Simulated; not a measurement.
# Electrostatic potentials at the O nuclei in BaAl₂Si₂O₈

Cell: a Materials Project structure (computed, not necessarily an observed phase).

```yaml
crystal:
  lattice:
    - [5.41872, 0.00000, 0.00000]
    - [-2.70936, 4.69275, 0.00000]
    - [0.00000, 0.00000, 7.91866]
  atoms:
    - { symbol: Ba, position: [0.00000, 0.00000, 0.00000] }
    - { symbol: Al, position: [0.33333, 0.66667, 0.70299] }
    - { symbol: Al, position: [0.66667, 0.33333, 0.29701] }
    - { symbol: Si, position: [0.66667, 0.33333, 0.71661] }
    - { symbol: Si, position: [0.33333, 0.66667, 0.28339] }
    - { symbol: O, position: [0.99069, 0.49534, 0.79515] }
    - { symbol: O, position: [0.50466, 0.49534, 0.79515] }
    - { symbol: O, position: [0.50466, 0.00932, 0.79515] }
    - { symbol: O, position: [0.00932, 0.50466, 0.20485] }
    - { symbol: O, position: [0.49534, 0.50466, 0.20485] }
    - { symbol: O, position: [0.49534, 0.99069, 0.20485] }
    - { symbol: O, position: [0.33333, 0.66667, 0.48607] }
    - { symbol: O, position: [0.66667, 0.33333, 0.51392] }
```

Sites (sets of like atoms) are named by element and the number of their first atom in this list.

All values are calculated (DFT, PBE, plane waves and PAW, scalar-relativistic, 420 eV cutoff, Γ-centred 5×5×3 k-points, Fermi–Dirac smearing 0.02 eV), not measured.

The potential at a nucleus is that of all electrons and the other nuclei. A higher potential binds the core electrons more strongly, so differences between sites of one element are the initial-state part of core-level shifts.

Question: Rank the O sites by the potential at the nucleus, lowest first, and give each against the lowest.
A. atom 12: 1 Si at 1.60 Å, 1 Al at 1.72 Å, angle 180°
B. atom 6: 1 Si at 1.64 Å, 1 Al at 1.77 Å, angle 133°; also 2 Ba at 3.16 Å

Answer: A (0.00 V), B (0.43 V).

Timing: the run behind this (13 atoms in its input) took 14 s on one thread of Arm Neoverse V1. Command: `dft run input.yaml --threads 1 --pin off --max-ram 2560MiB --backend cpu --events-out ev --progress --plain --runs-dir out`. The host was shared, and the program was a development build.
